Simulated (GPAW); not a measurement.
Crystal: Cl.

```
Cl
1.0
     3.14500   -2.25000    0.00000
     3.14500    2.25000    0.00000
     0.00000    0.00000    8.21000
Cl
4
Direct
  0.37000 0.63000 0.40000
  0.63000 0.37000 0.60000
  0.13000 0.87000 0.90000
  0.87000 0.13000 0.10000
```

```yaml
Program: GPAW 26.7.0
Task: relaxation of cell and atoms
Functional: LDA
Potentials_or_basis: the program's PAW data sets (release 1.2.1) made for this functional
Cutoff: 600 eV
Basis: pw
k_mesh: 5 × 5 × 3
Occupations: fermi-dirac, width 0.05 eV
Spin: no spin polarisation
```

At the start: pressure -2.4 GPa; volume 29.05 Å³/atom.

Q: How do energy, volume and symmetry change on relaxing?

A: Over 49 steps the energy falls by 86.3 meV/atom and the volume is 22.18 Å³/atom (-23.6 %); space group Cmce (No. 64, to 0.05 Å).

Step by step:
```csv
step,energy change (eV),largest force (eV/Å),pressure (GPa),volume (Å³)
1,0.0000,0.1369,-2.41,116.19
3,-0.0169,0.1549,-2.01,115.08
5,-0.0488,0.2989,-1.68,112.78
7,-0.1012,0.1620,-1.98,109.63
9,-0.1688,0.0635,-2.15,105.24
11,-0.2531,0.1547,-1.27,98.53
13,-0.2966,0.1808,0.03,90.18
15,-0.2992,0.1688,0.01,90.18
17,-0.3045,0.1434,-0.04,90.19
19,-0.3110,0.1087,-0.13,90.18
21,-0.3175,0.0649,-0.24,90.11
23,-0.3232,0.0173,-0.34,89.85
25,-0.3267,0.0608,-0.29,89.22
27,-0.3296,0.0887,-0.09,88.20
29,-0.3335,0.0647,0.22,87.05
31,-0.3358,0.0475,0.58,86.56
33,-0.3433,0.0286,0.25,87.79
35,-0.3451,0.0181,-0.10,89.01
37,-0.3452,0.0048,-0.08,88.90
39,-0.3451,0.0075,0.02,88.73
41,-0.3450,0.0114,0.05,88.66
43,-0.3451,0.0099,0.03,88.67
45,-0.3451,0.0083,0.01,88.69
47,-0.3452,0.0058,0.00,88.71
49,-0.3453,0.0019,-0.01,88.73
```

Final structure:
```xyz
4
Lattice="3.0862 -1.8401 0.0000 3.0862 1.8401 0.0000 0.0000 0.0000 7.8121" Properties=species:S:1:pos:R:3 pbc="T T T"
Cl    3.0862    0.5075    3.0162
Cl    3.0862   -0.5075    4.7959
Cl    3.0862    1.3326    6.9223
Cl    3.0862   -1.3326    0.8898
```

Caveat: the real-space grid changes only in steps as the cell moves; the volume moved by over 15 % at a fixed basis, so the end points are rough; the volume moved by -24 % from the deposited cell, more than functionals usually miss.
